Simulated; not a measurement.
# AgF: a single-point run

The task is a single-point run on AgF. The structure is shown as the input types it.

Computed with an electronic-structure code (density functional or hybrid calculation with the settings of its input, plane waves (as first typed), unless a step's input says otherwise).

3 further runs of the same task are left out: 3 that didn't finish.

## (1) The starting structure

It takes space group Fm-3m (No. 225, cubic). The conventional cell has a = 4.885 Å, b = 4.885 Å, c = 4.885 Å, α = 90.00°, β = 90.00°, γ = 90.00°. Around Ag (site symmetry m-3m) lie 6 F at 2.44 Å. F (site symmetry m-3m) has 6 Ag at 2.44 Å as nearest neighbours.

Structure file:

```cif
data_structure
_symmetry_space_group_name_H-M 'P 1'
_symmetry_Int_Tables_number 1
_cell_length_a 3.4544
_cell_length_b 3.4544
_cell_length_c 3.4544
_cell_angle_alpha 60.000
_cell_angle_beta 60.000
_cell_angle_gamma 60.000
_cell_volume 29.15
loop_
_atom_site_label
_atom_site_type_symbol
_atom_site_fract_x
_atom_site_fract_y
_atom_site_fract_z
_atom_site_occupancy
Ag1 Ag 0.00000 0.00000 0.00000 1
F1 F 0.50000 0.50000 0.50000 1
```

## (2) The calculation

Contents of input.yaml:

```yaml
crystal:
  lattice:
    - [0.0, 2.4426225265, 2.4426225265]
    - [2.4426225265, 0.0, 2.4426225265]
    - [2.4426225265, 2.4426225265, 0.0]
  atoms:
    - { symbol: Ag, position: [0.0, 0.0, 0.0] }
    - { symbol: F, position: [0.5, 0.5, 0.5] }
kpoints:
  mp_grid: { grid: [6, 6, 6] }
hamiltonian:
  xc: pbe
scf:
  occupations: { method: gaussian, width: 1.5 }
  n_extra_bands: 4
output:
  forces: true
  stress: true
  eigenvalues: true
```

Launch:

```
dft run input.yaml --threads 4 --pin off --max-ram 3686MiB --backend cpu --events-out ev --progress --plain --runs-dir out
```

What happens when this is run?

The run converged and reported no error. Convergence says nothing about whether the input makes sense.

In the input, scf.occupations.method is gaussian; scf.occupations.width is 1.5. Occupations are smeared over electronvolts, wider than many features of the bands.

The test: set scf.occupations.method to fermi_dirac and scf.occupations.width to 0.02.

Time and hardware: of two timed runs behind this (inputs of 2 atoms), the shorter took 0.25 s of wall time and the longer 0.3 s, on 4 threads of Arm Neoverse V2. For example: PBE single point, 0.25 s. The hosts were shared with other jobs. The program was a development build.
